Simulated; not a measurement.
# LaNi2Ge2 (I4/mmm): equation of state

The task here is to estimate one member of a computed series from the others.

Method: DFT PBE, scalar-relativistic, plane waves, PAW.

## Starting point

It takes space group I4/mmm (No. 139, tetragonal). Conventional cell: a = 4.212 Å, b = 4.212 Å, c = 9.944 Å, α = 90.00°, β = 90.00°, γ = 90.00°. La (site symmetry 4/mmm) has 8 Ni at 3.26 Å and 10 Ge at 3.27 to 3.63 Å as nearest neighbours. Around Ni (site symmetry -4m2) lie 4 Ge at 2.40 Å. Ge (site symmetry 4mm) is surrounded by 4 Ni at 2.40 Å and 1 Ge at 2.68 Å.

Structure file:

```xyz
5
Lattice="-2.1060 2.1060 4.9721 2.1060 -2.1060 4.9721 2.1060 2.1060 -4.9721" Properties=species:S:1:pos:R:3 pbc="T T T"
La    0.0000    0.0000    0.0000
Ni    2.1060    0.0000    2.4860
Ni    0.0000    2.1060    2.4860
Ge    0.0000    0.0000    6.3143
Ge    0.0000    0.0000    3.6299
```

This cell comes from an earlier session at PBE: 17.642 Å³/atom at 0.00 GPa, on a 14×14×14 mesh.

Volume factors to run: 0.980, 1.020, 0.960, 1.040.

The first run:

The input, input.yaml:

```yaml
crystal:
  lattice:
    - [-2.0918769529, 2.0918769529, 4.9387047514]
    - [2.0918769529, -2.0918769529, 4.9387047514]
    - [2.0918769529, 2.0918769529, -4.9387047514]
  atoms:
    - { symbol: La, position: [0.0, 0.0, 0.0] }
    - { symbol: Ni, position: [0.25, 0.75, 0.5] }
    - { symbol: Ni, position: [0.75, 0.25, 0.5] }
    - { symbol: Ge, position: [0.6349735128, 0.6349735128, 0.0] }
    - { symbol: Ge, position: [0.3650264872, 0.3650264872, 0.0] }
basis:
  ecutwfc: 420
  ecutrho_ratio: 4
kpoints:
  mp_grid: { grid: [14, 14, 14] }
hamiltonian:
  xc: pbe
scf:
  occupations: { method: gaussian, width: 0.05 }
output:
  forces: true
  stress: true
  eigenvalues: true
relax:
  f_tol: 0.01
  max_steps: 40
  cell: { stress_tol: 0.1, fix: [volume] }
```

Run with:

```console
dft run input.yaml --threads 2 --pin off --max-ram 5120MiB --backend cpu --events-out ev --progress --plain --runs-dir out
```

Among the steps run: Volume × 0.980; Volume × 1.020; Volume × 0.960; Volume × 1.040.

One table of the session follows, with a row left open; its other results are not shown here.

It belongs to the step «Energy and pressure against volume». 

| volume (Å³/atom) | energy (meV/atom) | pressure (GPa) |
| --- | --- | --- |
| 16.936 | 9.96 | 4.73 |
| 17.289 | ? | ? |
| 17.642 | 0.00 | 0.00 |
| 17.995 | 2.24 | -1.97 |
| 18.348 | 8.56 | -3.70 |

**Question.** Estimate the row for volume (Å³/atom) = 17.289.

Worked estimate for «energy (meV/atom)». A straight line through the neighbours (16.936, 9.96) and (17.642, 0.00) gives 9.96 + (0.00 − 9.96) × (17.289 − 16.936) / (17.642 − 16.936) = 4.98; a parabola fitted to 3 rows on both sides gives 2.57.

As computed: energy (meV/atom): 2.37; pressure (GPa): 2.23. In «energy (meV/atom)» the line misses by +2.61 and the parabola by +0.20.

Wall times with 5 atoms in the input, where recorded: PBE fixed-volume relaxation (4 runs), 2.1 to 2.4 min each; PBE single point, 2.7 min. They ran on 2 threads of Arm Neoverse V1. This isn't a like-for-like benchmark. The hosts were shared, so the times are rough. The program was a development build.
